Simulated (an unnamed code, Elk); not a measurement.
# WS2: Kohn–Sham core eigenvalues

```
W S
1.0
     1.57900    0.91164    6.16333
    -1.57900    0.91164    6.16333
     0.00000   -1.82327    6.16333
W S
1 2
Cartesian
  0.0000 0.0000 0.0000
  0.0000 0.0000 13.8730
  0.0000 0.0000 10.7427
```

Atoms are numbered in the order listed.

The cell is COD entry 9012192, as deposited and not checked against the literature; nothing was relaxed.

All numbers below come from Elk 11.2.3 with local patches, DFT, PBE, all-electron APW+lo, Dirac cores, scalar-relativistic bands.

Numerical set-up: a Γ-centred 11×11×11 k mesh, Fermi–Dirac smearing of 0.0272 eV, R·Kmax = 8 on the mean sphere radius, lmax = 10, no spin polarisation; local orbitals for empty d or f shells were added to the species files; the unnamed code's LAPW agrees with Elk's plain run of this crystal within 0.15 eV in the gap (where the two part, Elk's levels and gaps are left out).

Levels are Kohn–Sham eigenvalues in eV below the valence-band top. Cores are solved by the Dirac equation on point nuclei, without Breit or QED terms; the bands are scalar-relativistic. These are initial-state values: measured binding energies are usually larger (except deep s levels of the heaviest atoms), while splittings and shifts carry over better.

W1 (sphere radius 2.32 bohr, 71.38 e inside): 1s 69396.8, 2s 11966.2, 2p1/2 11441.5, 2p3/2 10088.6, 3s 2752.6, 3p1/2 2519.2, 3p3/2 2226.6, 3d3/2 1834.30, 3d5/2 1770.68, 4s 564.47, 4p1/2 467.72, 4p3/2 399.92, 4d3/2 241.18, 4d5/2 228.68
S3 (sphere radius 1.82 bohr, 13.31 e inside): 1s 2400.0, 2s 206.09, 2p1/2 151.72, 2p3/2 150.45

Problem. List the core levels of S2.

Solution. 1s 2400.0, 2s 206.09, 2p1/2 151.71, 2p3/2 150.45.

Problem. What are the spin–orbit splittings of the core shells of W1?

Solution. 2p 1352.9 eV, 3p 292.6 eV, 3d 63.6 eV, 4p 67.8 eV, 4d 12.5 eV.

Shifts from these values (positive: deeper below the valence-band top) under changes of the run:

```json
{"change": "volume scaled by 0.96", "W1 1s (eV)": "-0.07", "W1 4d5/2 (eV)": "-0.05", "S2 1s (eV)": "+0.03", "S2 2p3/2 (eV)": "+0.06", "S3 1s (eV)": "+0.04", "S3 2p3/2 (eV)": "+0.06"}
{"change": "volume scaled by 0.99", "W1 1s (eV)": "-0.02", "W1 4d5/2 (eV)": "-0.01", "S2 1s (eV)": "+0.01", "S2 2p3/2 (eV)": "+0.01", "S3 1s (eV)": "+0.01", "S3 2p3/2 (eV)": "+0.02"}
{"change": "volume scaled by 1.02", "W1 1s (eV)": "+0.03", "W1 4d5/2 (eV)": "+0.02", "S2 1s (eV)": "-0.02", "S2 2p3/2 (eV)": "-0.03", "S3 1s (eV)": "-0.02", "S3 2p3/2 (eV)": "-0.03"}
{"change": "volume scaled by 1.06", "W1 1s (eV)": "+0.10", "W1 4d5/2 (eV)": "+0.07", "S2 1s (eV)": "-0.04", "S2 2p3/2 (eV)": "-0.08", "S3 1s (eV)": "-0.05", "S3 2p3/2 (eV)": "-0.08"}
{"change": "volume scaled by 0.94", "W1 1s (eV)": "-0.10", "W1 4d5/2 (eV)": "-0.07", "S2 1s (eV)": "+0.05", "S2 2p3/2 (eV)": "+0.09", "S3 1s (eV)": "+0.06", "S3 2p3/2 (eV)": "+0.10"}
{"change": "volume scaled by 0.98", "W1 1s (eV)": "-0.03", "W1 4d5/2 (eV)": "-0.02", "S2 1s (eV)": "+0.02", "S2 2p3/2 (eV)": "+0.03", "S3 1s (eV)": "+0.02", "S3 2p3/2 (eV)": "+0.03"}
{"change": "volume scaled by 1.01", "W1 1s (eV)": "+0.02", "W1 4d5/2 (eV)": "+0.01", "S2 1s (eV)": "-0.01", "S2 2p3/2 (eV)": "-0.01", "S3 1s (eV)": "-0.01", "S3 2p3/2 (eV)": "-0.01"}
{"change": "volume scaled by 1.04", "W1 1s (eV)": "+0.07", "W1 4d5/2 (eV)": "+0.05", "S2 1s (eV)": "-0.03", "S2 2p3/2 (eV)": "-0.05", "S3 1s (eV)": "-0.03", "S3 2p3/2 (eV)": "-0.06"}
```

Wall-clock with 3 atoms in the input: unnamed code, 5.3 min, on one thread. Time covers all that its run computed. The unnamed code was a development build.
